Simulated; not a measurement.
# ZrB: phonons and Grüneisen parameters

How does the lattice vibrate, and how do the modes shift with volume? Displacements sample a 2×2×2 mesh. Runs: reference run (LAPW); volume scaled by 0.970 (LAPW); volume scaled by 1.030 (LAPW); mode Grüneisen parameters (LAPW). Companion runs by PAW are cited.

Method: DFT PBEsol, all-electron LAPW, scalar-relativistic unless said.

1 further run of the same task is left out (it didn't finish).

**1. Starting point**

Symmetry: Fm-3m, No. 225, cubic system. Conventional cell: a = 4.863 Å, b = 4.863 Å, c = 4.863 Å, α = 90.00°, β = 90.00°, γ = 90.00°. Zr (site symmetry m-3m) has 6 B at 2.43 Å as nearest neighbours. B (site symmetry m-3m) has 6 Zr at 2.43 Å as nearest neighbours.

Structure file:

```xyz
2
Lattice="0.0000 2.4316 2.4316 2.4316 0.0000 2.4316 2.4316 2.4316 0.0000" Properties=species:S:1:pos:R:3 pbc="T T T"
Zr    0.0000    0.0000    0.0000
B     2.4316    2.4316    2.4316
```

Cartesian axes are those of the input's lattice vectors. The structure goes back to a database entry.

**2. Reference run, LAPW**

Input file input.yaml:

```yaml
crystal:
  lattice:
    - [0.0, 2.43161343376, 2.43161343376]
    - [2.43161343376, 0.0, 2.43161343376]
    - [2.43161343376, 2.43161343376, 0.0]
  atoms:
    - { symbol: Zr, position: [0.0, 0.0, 0.0] }
    - { symbol: B, position: [0.5, 0.5, 0.5] }
kpoints:
  mp_grid: { grid: [12, 12, 12] }
scf:
  occupations: { method: fermi_dirac, width: 0.1 }
hamiltonian:
  xc: pbesol
  pseudopotentials: { kind: all_electron, lapw: { basis_error: 0.001 } }
phonons:
  qmesh: [2, 2, 2]
  qpath:
    path:
      - [0.0, 0.0, 0.0]
      - [0.5, 0.0, 0.5]
      - [0.625, 0.25, 0.625]
      - [0.375, 0.375, 0.75]
      - [0.0, 0.0, 0.0]
      - [0.5, 0.5, 0.5]
      - [0.5, 0.25, 0.75]
      - [0.5, 0.0, 0.5]
    npoints: 6
  temperatures: { t_min: 0, t_max: 1000, t_step: 100 }
```

Command:

```console
dft run input.yaml --threads 2 --pin off --max-ram 6144MiB --backend cpu --events-out ev --progress --plain --runs-dir out
```

The log of the run:

```text
LAPW: plane waves up to 7.876 Å⁻¹, error target 1.0e-3 eV per atom; small_component_spin mean_spin; B in spheres of 0.993 Å, 5 of its electrons in bands, Dirac shells []; Zr in spheres of 1.365 Å, 28 of its electrons in bands, Dirac shells [] (how accurate: hamiltonian.pseudopotentials.lapw.basis_error, Limitations)
Engine: dft
Pseudopotentials: kind: all_electron
Pseudopotential: Zr, LAPW, valence charge 28, lapw/all_electron/scalar/gaussian/Zr, Koelling and Harmon's equation, gaussian nucleus
Pseudopotential: B, LAPW, valence charge 5, lapw/all_electron/scalar/gaussian/B, Koelling and Harmon's equation, gaussian nucleus
Functional definition: PBEsol
  exchange = pbesol_x
  correlation = pbesol_c
Crystal: 4 atoms, lattice volume = 57.510 Å³
Basis set: ecut = 236.32160201193457 eV, 489 PW (Γ), FFT grids on a1, a2, −a1+a2+a3, exchange–correlation at level 2
Bands: 42, of which v1, the nominal top of the filled ones, is band 33 counted from 1 (32 counted from 0)
Symmetry: 32 space group operations
k-points: 100 of 864
Non-local potential: Zr, projectors of the file, none
Non-local potential: B, projectors of the file, none
Initial density: superposition of atomic densities (chi_scale 0.1, normalization cell, long waves kept (reshape's long-wave potential 0.00 eV rms))
Initial wavefunctions: plane waves of lowest kinetic energy (no species holds an atomic orbital)
Functional: x = pbesol(κ = 0.804, μ = 0.12345679012345678), c = pbesol(β = 0.046)
iter 1 solved again at ethr=5.79e-3 eV; its pass at ethr=1.00e-1 eV (dr2=3.82e0 eV) is discarded
SCF iter   1: F=—  HF=-197092.839549 eV  |F-HF|=—  |Δ(HF+E_count)|=         —  Δρ=6.48e-2  dr2=3.82e0  ethr=5.79e-3  ⟨swp⟩=2.0  Hψ=26486  notcnv=0
preconditioner: auto → Kerker (q_TF=auto, 2.792 Å⁻¹)  [metal: Δε(μ)=0.090 eV  Ē_g=17.691 eV  σ=0.100 eV  W_gap=0.22  n_scr=20 (ndim 8)  ℏωp=25.0 eV  f_vac=0.000  D(μ)=2.39/eV (n_scr^D=20)]
SCF iter   2: F=—  HF=-197091.485967 eV  |F-HF|=—  |Δ(HF+E_count)|=    1.35e0  Δρ=2.31e-2  dr2=4.83e-1  ethr=5.79e-3  ⟨swp⟩=2.5  Hψ=12154  notcnv=0
SCF iter   3: F=—  HF=-197091.412582 eV  |F-HF|=—  |Δ(HF+E_count)|=         —  Δρ=1.27e-2  dr2=1.46e-1  ethr=7.32e-4  ⟨swp⟩=2.0  Hψ=12377  notcnv=0
the basis was enlarged: its passes take 282.0 KiB over the memory plan, 2 of 2 planned eigensolver slots
iter 4 solved again at ethr=2.10e-6 eV; its pass at ethr=2.22e-4 eV (dr2=1.39e-3 eV) is discarded
SCF iter   4: F=—  HF=-197091.400021 eV  |F-HF|=—  |Δ(HF+E_count)|=   1.26e-2  Δρ=1.73e-3  dr2=1.39e-3  ethr=2.10e-6  ⟨swp⟩=2.1  Hψ=20720  notcnv=0
SCF iter   5: F=—  HF=-197091.398213 eV  |F-HF|=—  |Δ(HF+E_count)|=   1.81e-3  Δρ=9.57e-4  dr2=5.85e-4  ethr=2.10e-6  ⟨swp⟩=2.0  Hψ=12057  notcnv=0
SCF iter   6: F=—  HF=-197091.398179 eV  |F-HF|=—  |Δ(HF+E_count)|=   3.34e-5  Δρ=3.55e-4  dr2=1.05e-4  ethr=8.86e-7  ⟨swp⟩=2.0  Hψ=12057  notcnv=0
SCF iter   7: F=—  HF=-197091.398170 eV  |F-HF|=—  |Δ(HF+E_count)|=   9.48e-6  Δρ=5.12e-5  dr2=1.50e-6  ethr=1.59e-7  ⟨swp⟩=2.0  Hψ=12057  notcnv=0
SCF iter   8: F=—  HF=-197091.398169 eV  |F-HF|=—  |Δ(HF+E_count)|=   2.97e-7  Δρ=2.15e-5  dr2=3.34e-7  ethr=2.28e-9  ⟨swp⟩=2.0  Hψ=12057  notcnv=0
SCF iter   9: F=—  HF=-197091.398169 eV  |F-HF|=—  |Δ(HF+E_count)|=   7.76e-8  Δρ=3.04e-6  dr2=3.86e-9  ethr=5.06e-10  ⟨swp⟩=2.9  Hψ=12454  notcnv=0
SCF iter  10: F=-197091.398169 eV  HF=-197091.398169 eV  |F-HF|=0.00e0  |Δ(HF+E_count)|=   2.39e-9  Δρ=5.12e-7  dr2=9.49e-11  ethr=8.15e-12 (applied; sched 5.85e-12)  ⟨swp⟩=2.1  Hψ=12075  notcnv=0
SCF 1 converged in 10 iterations: F = -197091.398169 eV  dr2 = 9.49e-11
phonons: the bands overlap, so this run is a metal and interpolates without the dipole-dipole term. If the crystal is really an insulator or semiconductor, its LO-TO splitting is missing
Symmetry: 2 space group operations
k-points: 242 of 864 (time reversal used)
Initial density: handed on by an earlier stage of this run
Initial wavefunctions: plane waves of lowest kinetic energy (no species holds an atomic orbital; no wavefunctions were taken with the density)
iter 1 solved again at ethr=9.68e-7 eV; its pass at ethr=1.00e-1 eV (dr2=6.39e-4 eV) is discarded
SCF iter   1: F=—  HF=-197091.397824 eV  |F-HF|=—  |Δ(HF+E_count)|=         —  Δρ=6.66e-4  dr2=6.37e-4  ethr=9.68e-7  ⟨swp⟩=4.3  Hψ=79280  notcnv=0
preconditioner: auto → Kerker (q_TF=auto, 2.792 Å⁻¹)  [metal: Δε(μ)=0.087 eV  Ē_g=7.236 eV  σ=0.100 eV  W_gap=0.21  n_scr=20 (ndim 8)  ℏωp=18.3 eV  f_vac=0.000  D(μ)=2.13/eV (n_scr^D=20)]
SCF iter   2: F=—  HF=-197091.397709 eV  |F-HF|=—  |Δ(HF+E_count)|=   1.14e-4  Δρ=4.29e-4  dr2=3.00e-4  ethr=9.65e-7  ⟨swp⟩=2.0  Hψ=29206  notcnv=0
iter 3 solved again at ethr=2.42e-8 eV; its pass at ethr=4.54e-7 eV (dr2=1.60e-5 eV) is discarded
SCF iter   3: F=—  HF=-197091.397620 eV  |F-HF|=—  |Δ(HF+E_count)|=   8.89e-5  Δρ=8.46e-5  dr2=1.60e-5  ethr=2.42e-8  ⟨swp⟩=2.0  Hψ=50835  notcnv=0
SCF iter   4: F=—  HF=-197091.397616 eV  |F-HF|=—  |Δ(HF+E_count)|=   4.16e-6  Δρ=2.40e-5  dr2=8.95e-7  ethr=2.42e-8  ⟨swp⟩=3.0  Hψ=29770  notcnv=0
SCF iter   5: F=—  HF=-197091.397616 eV  |F-HF|=—  |Δ(HF+E_count)|=   2.72e-7  Δρ=1.43e-5  dr2=2.33e-7  ethr=1.36e-9  ⟨swp⟩=2.0  Hψ=29206  notcnv=0
SCF iter   6: F=—  HF=-197091.397616 eV  |F-HF|=—  |Δ(HF+E_count)|=   4.39e-8  Δρ=5.71e-6  dr2=4.15e-8  ethr=3.52e-10  ⟨swp⟩=2.0  Hψ=29207  notcnv=0
SCF iter   7: F=—  HF=-197091.397616 eV  |F-HF|=—  |Δ(HF+E_count)|=   1.69e-8  Δρ=1.52e-6  dr2=2.20e-9  ethr=6.29e-11  ⟨swp⟩=2.0  Hψ=29207  notcnv=0
SCF iter   8: F=-197091.397616 eV  HF=-197091.397616 eV  |F-HF|=8.73e-11  |Δ(HF+E_count)|=  6.40e-10  Δρ=6.96e-7  dr2=3.19e-10  ethr=7.95e-12 (applied; sched 3.34e-12)  ⟨swp⟩=2.0  Hψ=29206  notcnv=0
SCF 2 converged in 8 iterations: F = -197091.397616 eV  dr2 = 3.19e-10
iter 1 solved again at ethr=7.56e-7 eV; its pass at ethr=1.00e-1 eV (dr2=4.99e-4 eV) is discarded
SCF iter   1: F=—  HF=-197091.397965 eV  |F-HF|=—  |Δ(HF+E_count)|=         —  Δρ=6.40e-4  dr2=4.97e-4  ethr=7.56e-7  ⟨swp⟩=4.4  Hψ=79905  notcnv=0
preconditioner: auto → Kerker (q_TF=auto, 2.792 Å⁻¹)  [metal: Δε(μ)=0.089 eV  Ē_g=7.236 eV  σ=0.100 eV  W_gap=0.22  n_scr=20 (ndim 8)  ℏωp=18.3 eV  f_vac=0.000  D(μ)=2.13/eV (n_scr^D=20)]
SCF iter   2: F=—  HF=-197091.397860 eV  |F-HF|=—  |Δ(HF+E_count)|=   1.04e-4  Δρ=4.17e-4  dr2=2.24e-4  ethr=7.53e-7  ⟨swp⟩=2.0  Hψ=29206  notcnv=0
iter 3 solved again at ethr=1.33e-8 eV; its pass at ethr=3.40e-7 eV (dr2=8.76e-6 eV) is discarded
SCF iter   3: F=—  HF=-197091.397784 eV  |F-HF|=—  |Δ(HF+E_count)|=   7.58e-5  Δρ=7.87e-5  dr2=8.75e-6  ethr=1.33e-8  ⟨swp⟩=2.0  Hψ=51277  notcnv=0
SCF iter   4: F=—  HF=-197091.397782 eV  |F-HF|=—  |Δ(HF+E_count)|=   2.22e-6  Δρ=1.69e-5  dr2=3.85e-7  ethr=1.33e-8  ⟨swp⟩=3.0  Hψ=29923  notcnv=0
SCF iter   5: F=—  HF=-197091.397782 eV  |F-HF|=—  |Δ(HF+E_count)|=   1.52e-7  Δρ=9.20e-6  dr2=9.06e-8  ethr=5.84e-10  ⟨swp⟩=2.1  Hψ=29222  notcnv=0
SCF iter   6: F=—  HF=-197091.397782 eV  |F-HF|=—  |Δ(HF+E_count)|=   1.80e-8  Δρ=3.25e-6  dr2=1.29e-8  ethr=1.37e-10  ⟨swp⟩=2.1  Hψ=29235  notcnv=0
SCF iter   7: F=—  HF=-197091.397782 eV  |F-HF|=—  |Δ(HF+E_count)|=   5.18e-9  Δρ=1.09e-6  dr2=1.44e-9  ethr=1.95e-11  ⟨swp⟩=2.4  Hψ=29346  notcnv=0
SCF iter   8: F=-197091.397782 eV  HF=-197091.397782 eV  |F-HF|=1.46e-10  |Δ(HF+E_count)|=  2.91e-10  Δρ=5.51e-7  dr2=2.46e-10  ethr=7.95e-12 (applied; sched 2.18e-12)  ⟨swp⟩=2.0  Hψ=29206  notcnv=0
SCF 3 converged in 8 iterations: F = -197091.397782 eV  dr2 = 2.46e-10
Basis set: ecut = 236.32160201193457 eV, 501 PW (Γ), FFT grids on a1, a2, −a2+a3, exchange–correlation at level 2
Symmetry: 24 space group operations
k-points: 98 of 864
iter 1 solved again at ethr=5.79e-3 eV; its pass at ethr=1.00e-1 eV (dr2=3.82e0 eV) is discarded
SCF iter   1: F=—  HF=-197092.839545 eV  |F-HF|=—  |Δ(HF+E_count)|=         —  Δρ=6.48e-2  dr2=3.82e0  ethr=5.79e-3  ⟨swp⟩=2.0  Hψ=25933  notcnv=0
preconditioner: auto → Kerker (q_TF=auto, 2.792 Å⁻¹)  [metal: Δε(μ)=0.090 eV  Ē_g=17.669 eV  σ=0.100 eV  W_gap=0.22  n_scr=22 (ndim 8)  ℏωp=25.0 eV  f_vac=0.000  D(μ)=2.39/eV (n_scr^D=22)]
SCF iter   2: F=—  HF=-197091.485966 eV  |F-HF|=—  |Δ(HF+E_count)|=    1.35e0  Δρ=2.31e-2  dr2=4.83e-1  ethr=5.79e-3  ⟨swp⟩=2.4  Hψ=11939  notcnv=0
SCF iter   3: F=—  HF=-197091.412571 eV  |F-HF|=—  |Δ(HF+E_count)|=         —  Δρ=1.27e-2  dr2=1.46e-1  ethr=7.32e-4  ⟨swp⟩=2.0  Hψ=12109  notcnv=0
the basis was enlarged: its passes take 282.0 KiB over the memory plan, 2 of 2 planned eigensolver slots
iter 4 solved again at ethr=2.10e-6 eV; its pass at ethr=2.22e-4 eV (dr2=1.39e-3 eV) is discarded
SCF iter   4: F=—  HF=-197091.400021 eV  |F-HF|=—  |Δ(HF+E_count)|=   1.25e-2  Δρ=1.73e-3  dr2=1.39e-3  ethr=2.10e-6  ⟨swp⟩=2.2  Hψ=20294  notcnv=0
SCF iter   5: F=—  HF=-197091.398212 eV  |F-HF|=—  |Δ(HF+E_count)|=   1.81e-3  Δρ=9.57e-4  dr2=5.84e-4  ethr=2.10e-6  ⟨swp⟩=2.0  Hψ=11824  notcnv=0
SCF iter   6: F=—  HF=-197091.398179 eV  |F-HF|=—  |Δ(HF+E_count)|=   3.30e-5  Δρ=3.55e-4  dr2=1.05e-4  ethr=8.85e-7  ⟨swp⟩=2.0  Hψ=11824  notcnv=0
SCF iter   7: F=—  HF=-197091.398170 eV  |F-HF|=—  |Δ(HF+E_count)|=   9.50e-6  Δρ=5.10e-5  dr2=1.49e-6  ethr=1.59e-7  ⟨swp⟩=2.0  Hψ=11824  notcnv=0
SCF iter   8: F=—  HF=-197091.398169 eV  |F-HF|=—  |Δ(HF+E_count)|=   2.07e-7  Δρ=2.15e-5  dr2=3.32e-7  ethr=2.25e-9  ⟨swp⟩=2.0  Hψ=11824  notcnv=0
SCF iter   9: F=—  HF=-197091.398169 eV  |F-HF|=—  |Δ(HF+E_count)|=   7.70e-8  Δρ=3.02e-6  dr2=3.80e-9  ethr=5.02e-10  ⟨swp⟩=3.0  Hψ=12237  notcnv=0
SCF iter  10: F=-197091.398169 eV  HF=-197091.398169 eV  |F-HF|=5.82e-11  |Δ(HF+E_count)|=   2.30e-9  Δρ=5.14e-7  dr2=9.40e-11  ethr=8.01e-12 (applied; sched 5.75e-12)  ⟨swp⟩=2.0  Hψ=11828  notcnv=0
SCF 4 converged in 10 iterations: F = -197091.398169 eV  dr2 = 9.40e-11
iter 1 solved again at ethr=8.07e-6 eV; its pass at ethr=1.00e-1 eV (dr2=5.32e-3 eV) is discarded
SCF iter   1: F=—  HF=-197091.398301 eV  |F-HF|=—  |Δ(HF+E_count)|=         —  Δρ=1.41e-3  dr2=5.32e-3  ethr=8.07e-6  ⟨swp⟩=3.8  Hψ=72993  notcnv=0
preconditioner: auto → Kerker (q_TF=auto, 2.792 Å⁻¹)  [metal: Δε(μ)=0.041 eV  Ē_g=7.210 eV  σ=0.100 eV  W_gap=0.10  n_scr=22 (ndim 8)  ℏωp=18.3 eV  f_vac=0.000  D(μ)=2.13/eV (n_scr^D=22)]
iter 2 solved again at ethr=6.38e-7 eV; its pass at ethr=8.06e-6 eV (dr2=4.21e-4 eV) is discarded
SCF iter   2: F=—  HF=-197091.397733 eV  |F-HF|=—  |Δ(HF+E_count)|=   5.68e-4  Δρ=4.25e-4  dr2=4.19e-4  ethr=6.38e-7  ⟨swp⟩=2.0  Hψ=49714  notcnv=0
SCF iter   3: F=—  HF=-197091.397683 eV  |F-HF|=—  |Δ(HF+E_count)|=   4.97e-5  Δρ=2.43e-4  dr2=1.29e-4  ethr=6.35e-7  ⟨swp⟩=2.0  Hψ=29213  notcnv=0
SCF iter   4: F=—  HF=-197091.397657 eV  |F-HF|=—  |Δ(HF+E_count)|=   2.68e-5  Δρ=5.23e-5  dr2=2.56e-6  ethr=1.96e-7  ⟨swp⟩=2.7  Hψ=29428  notcnv=0
SCF iter   5: F=—  HF=-197091.397656 eV  |F-HF|=—  |Δ(HF+E_count)|=   4.27e-7  Δρ=1.44e-5  dr2=3.34e-7  ethr=3.87e-9  ⟨swp⟩=2.4  Hψ=29366  notcnv=0
SCF iter   6: F=—  HF=-197091.397656 eV  |F-HF|=—  |Δ(HF+E_count)|=   4.59e-8  Δρ=5.97e-6  dr2=8.15e-8  ethr=5.07e-10  ⟨swp⟩=2.0  Hψ=29213  notcnv=0
SCF iter   7: F=—  HF=-197091.397656 eV  |F-HF|=—  |Δ(HF+E_count)|=   2.61e-8  Δρ=1.93e-6  dr2=4.80e-9  ethr=1.24e-10  ⟨swp⟩=2.0  Hψ=29213  notcnv=0
SCF iter   8: F=-197091.397656 eV  HF=-197091.397656 eV  |F-HF|=3.49e-10  |Δ(HF+E_count)|=   1.16e-9  Δρ=9.53e-7  dr2=7.11e-10  ethr=8.08e-12 (applied; sched 7.28e-12)  ⟨swp⟩=2.0  Hψ=29215  notcnv=0
SCF 5 converged in 8 iterations: F = -197091.397656 eV  dr2 = 7.11e-10
iter 1 solved again at ethr=1.54e-6 eV; its pass at ethr=1.00e-1 eV (dr2=1.02e-3 eV) is discarded
SCF iter   1: F=—  HF=-197091.398040 eV  |F-HF|=—  |Δ(HF+E_count)|=         —  Δρ=7.51e-4  dr2=1.02e-3  ethr=1.54e-6  ⟨swp⟩=4.2  Hψ=78390  notcnv=0
preconditioner: auto → Kerker (q_TF=auto, 2.792 Å⁻¹)  [metal: Δε(μ)=0.067 eV  Ē_g=7.210 eV  σ=0.100 eV  W_gap=0.16  n_scr=22 (ndim 8)  ℏωp=18.3 eV  f_vac=0.000  D(μ)=2.13/eV (n_scr^D=22)]
SCF iter   2: F=—  HF=-197091.397869 eV  |F-HF|=—  |Δ(HF+E_count)|=   1.71e-4  Δρ=4.18e-4  dr2=2.36e-4  ethr=1.54e-6  ⟨swp⟩=2.0  Hψ=29213  notcnv=0
SCF iter   3: F=—  HF=-197091.397815 eV  |F-HF|=—  |Δ(HF+E_count)|=   5.43e-5  Δρ=2.14e-4  dr2=7.94e-5  ethr=3.57e-7  ⟨swp⟩=2.0  Hψ=29213  notcnv=0
iter 4 solved again at ethr=1.99e-9 eV; its pass at ethr=1.20e-7 eV (dr2=1.31e-6 eV) is discarded
SCF iter   4: F=—  HF=-197091.397797 eV  |F-HF|=—  |Δ(HF+E_count)|=   1.75e-5  Δρ=4.36e-5  dr2=1.31e-6  ethr=1.99e-9  ⟨swp⟩=2.0  Hψ=49785  notcnv=0
SCF iter   5: F=—  HF=-197091.397797 eV  |F-HF|=—  |Δ(HF+E_count)|=   5.06e-7  Δρ=1.08e-5  dr2=1.46e-7  ethr=1.99e-9  ⟨swp⟩=2.1  Hψ=29251  notcnv=0
SCF iter   6: F=—  HF=-197091.397797 eV  |F-HF|=—  |Δ(HF+E_count)|=   3.89e-8  Δρ=5.06e-6  dr2=2.43e-8  ethr=2.20e-10  ⟨swp⟩=2.0  Hψ=29213  notcnv=0
SCF iter   7: F=-197091.397797 eV  HF=-197091.397797 eV  |F-HF|=3.78e-10  |Δ(HF+E_count)|=   4.77e-9  Δρ=8.83e-7  dr2=8.27e-10  ethr=3.68e-11  ⟨swp⟩=2.0  Hψ=29220  notcnv=0
SCF 6 converged in 7 iterations: F = -197091.397797 eV  dr2 = 8.27e-10
SCF converged after 10 iterations
Free energy (F): -197091.398169 eV
Harris-Foulkes:  -197091.398169 eV  (|F-HF|=0.00e0)
Internal energy: -197091.324576 eV  (E = F + TS)
E sigma→0 (E₀):  -197091.361373 eV
Entropy (-TS):   -0.073593 eV (-18.398 meV/atom)
Fermi energy:    13.942476 eV
--- Per-component energies (eV) ---
  E_band       = -7353.598270
  E_kinetic    = 203508.357117
  E_xc         = -6324.456644
  E_electrostatic = -394275.225049  (all electrons and nuclei)
  E_smearing   = -0.073593  (= −TS)
  E_closure    = 0.000000  (closes the sum)
  E_atoms      = -197059.878560  (free atoms, spherical and without spin; not in F)
  Σ components = -197091.398169   (vs F -197091.398169, Δ=0.00e0)
  Basis errors (estimates in eV, not in F): energy 4.0e-4 per atom: plane waves 3.7e-4 (2.1e-4 summed), levels above the bands 8.7e-28, relativity 8.5e-9, radial functions 3.1e-5, core shells 1.4e-6; eigenvalues (radial functions only) 1.5e-6; not estimated: angular momenta, meshes, grids; target (lapw.basis_error) 1.0e-3; muffin-tin radii B 0.993 Å, Zr 1.365 Å
--- Forces (eV/Å), atoms counted from 1 ---
  atom   1  Zr     0.00000000    -0.00000000     0.00000000
  atom   2  B      0.00000000    -0.00000000     0.00000000
  atom   3  Zr     0.00000000    -0.00000000    -0.00000000
  atom   4  B      0.00000000    -0.00000000    -0.00000000
  max |Σ_I F_I| component: 4.00e-30 eV/Å
--- Band table (eV; the first three rows and the last of 100) ---
  k-point 0: bands = ["-295.8621", "-295.8621", "-295.8621", "-295.8621", "-295.8621", "-295.8621", "-156.9530", "-156.9530", "-153.2966", "-153.2966", "-153.2966", "-153.2966", "-153.2966", "-153.2966", "-153.2818", "-153.2818", "-153.2818", "-153.2818", "-33.3242", "-33.2359", "-11.7133", "-11.3830", "-11.3830", "-11.1723", "-11.1723", "-11.1723", "5.8463", "7.8015", "13.0664", "13.2043", "15.6683", "15.6683", "15.6683", "16.0613", "16.0613", "17.1466", "17.1466", "17.4424", "17.4424", "17.4424", "18.6249", "19.8256"]
  k-point 1: bands = ["-295.8621", "-295.8621", "-295.8621", "-295.8621", "-295.8621", "-295.8621", "-156.9530", "-156.9530", "-153.2966", "-153.2966", "-153.2966", "-153.2966", "-153.2966", "-153.2966", "-153.2818", "-153.2818", "-153.2818", "-153.2818", "-33.3183", "-33.2419", "-11.6799", "-11.3690", "-11.3690", "-11.2117", "-11.1866", "-11.1866", "6.0582", "7.8474", "12.8027", "13.1923", "15.2471", "15.4103", "15.4709", "15.4709", "15.8744", "15.8744", "17.2302", "17.9201", "17.9201", "18.5059", "19.4116", "20.0101"]
  k-point 2: bands = ["-295.8621", "-295.8621", "-295.8621", "-295.8621", "-295.8621", "-295.8621", "-156.9530", "-156.9530", "-153.2966", "-153.2966", "-153.2966", "-153.2966", "-153.2966", "-153.2966", "-153.2818", "-153.2818", "-153.2818", "-153.2818", "-33.3023", "-33.2582", "-11.5866", "-11.3308", "-11.3308", "-11.3167", "-11.2254", "-11.2254", "6.6331", "7.8084", "12.2318", "13.5429", "13.5585", "14.8032", "15.2503", "15.2503", "15.5160", "15.5160", "17.4677", "18.1990", "18.8932", "18.8932", "20.1888", "20.1888"]
  k-point 99: bands = ["-295.8621", "-295.8621", "-295.8621", "-295.8621", "-295.8621", "-295.8621", "-156.9530", "-156.9530", "-153.2966", "-153.2966", "-153.2966", "-153.2966", "-153.2966", "-153.2966", "-153.2818", "-153.2818", "-153.2818", "-153.2818", "-33.2359", "-33.2359", "-11.5504", "-11.5504", "-11.5504", "-11.5504", "-11.3892", "-11.3892", "8.5968", "8.5968", "12.8568", "12.8568", "12.8568", "12.8568", "13.0236", "13.0236", "18.4809", "18.4809", "18.4809", "18.4809", "19.8343", "19.8343", "20.9562", "20.9562"]
--- Phonons: 4 displaced members + 2 references (amplitude of the first 0.01 Å, Σ member SCF iterations 31) ---
  ASR residual: 1.101e-3 → 0.000e0 eV/Å²; symmetrization residual: 1.211e-3 eV/Å²
  largest component of a force at the reference: 4.3e-30 eV/Å
  ASR residual per site (eV/Å²): 2.99e-4 1.10e-3
  Γ frequencies (cm⁻¹): 0.00 0.00 0.00 445.08 445.08 445.08
--- Phonons (by wavevector): 3 wavevectors in 2 supercells ---
  supercell 1 (2 cells, vectors [1, 0, 0], [0, 1, -1], [0, 0, 2] in multiples of the cell's): 2 displaced members by 0.01 Å; free energy -197091.398169 eV; taken off its force constants: by the sum rule 2.9e-4, by the symmetrisation 1.2e-3 eV/Å²
  symmetry images taken by strict's conditions (phonons.symmetry_images: auto; settled by no image being taken that strict refuses)
  supercell 2 (2 cells, vectors [1, 0, 0], [0, 1, 0], [0, 0, 2] in multiples of the cell's): 2 displaced members by 0.01 Å; free energy -197091.398169 eV; taken off its force constants: by the sum rule 1.1e-3, by the symmetrisation 6.5e-4 eV/Å²; Γ matrix within 3.1e-3 eV/Å² of supercell 1's
  symmetry images taken by strict's conditions (phonons.symmetry_images: auto; settled by no image being taken that strict refuses)
  q = [0.0000, 0.0000, 0.0000] (star 1, supercell 1; hermiticity 1.34e-50, symmetrization 7.20e-5): -0.00 0.00 0.00 445.08 445.08 445.08
  q = [0.0000, 0.0000, -0.5000] (star 4, supercell 2; hermiticity 8.40e-17, symmetrization 5.19e-16): 199.37 199.37 202.88 427.39 427.39 477.96
  q = [0.0000, -0.5000, -0.5000] (star 3, supercell 1; hermiticity 1.22e-16, symmetrization 5.57e-16): 155.90 155.90 217.17 443.35 443.35 533.52
  joined force constants: q→R imaginary residual 2.64e-17
  density of states and harmonic sums: on the 22×22×22 q-mesh, interpolated from the force constants of a 2×2×2 supercell (no non-analytic term)
  largest difference from the sums on the solved wave vectors: F 6.59e-2 eV, S 9.82e-5 and C_V 3.23e-5 eV/K
  zero-point energy: 0.117497 eV/cell   skipped modes (ω ≤ 0): 3   left out of the sums: 4.70e-5 of the cell's modes: C_V's classical limit lies that fraction below 3 k_B per atom; for a crystal, a wire or a layer, F and S can be off by more, and a phonons.interpolated_qmesh denser along its periods is the remedy for the sampling
```

Run time: 6.1 min. Hardware: 2 threads of Arm Neoverse V2, shared host; peak memory 1 GiB.

Wavenumbers in cm⁻¹ (negative: unstable):

```csv
q,modes
Γ,0.0 0.0 0.0 445.1 445.1 445.1
L,199.4 199.4 202.9 427.4 427.4 478.0
X,155.9 155.9 217.2 443.4 443.4 533.5
```

```csv
T (K),F (eV/cell),S (k_B/atom),C_V (k_B/atom)
0,0.1175,0.00,0.00
100,0.1149,0.51,1.00
200,0.0972,1.53,1.97
300,0.0628,2.43,2.43
400,0.0143,3.17,2.65
500,-0.0456,3.77,2.77
600,-0.1151,4.28,2.84
700,-0.1929,4.72,2.88
800,-0.2777,5.11,2.91
900,-0.3687,5.45,2.92
1000,-0.4654,5.76,2.94
```

(Part 1 of 2 ends here.)
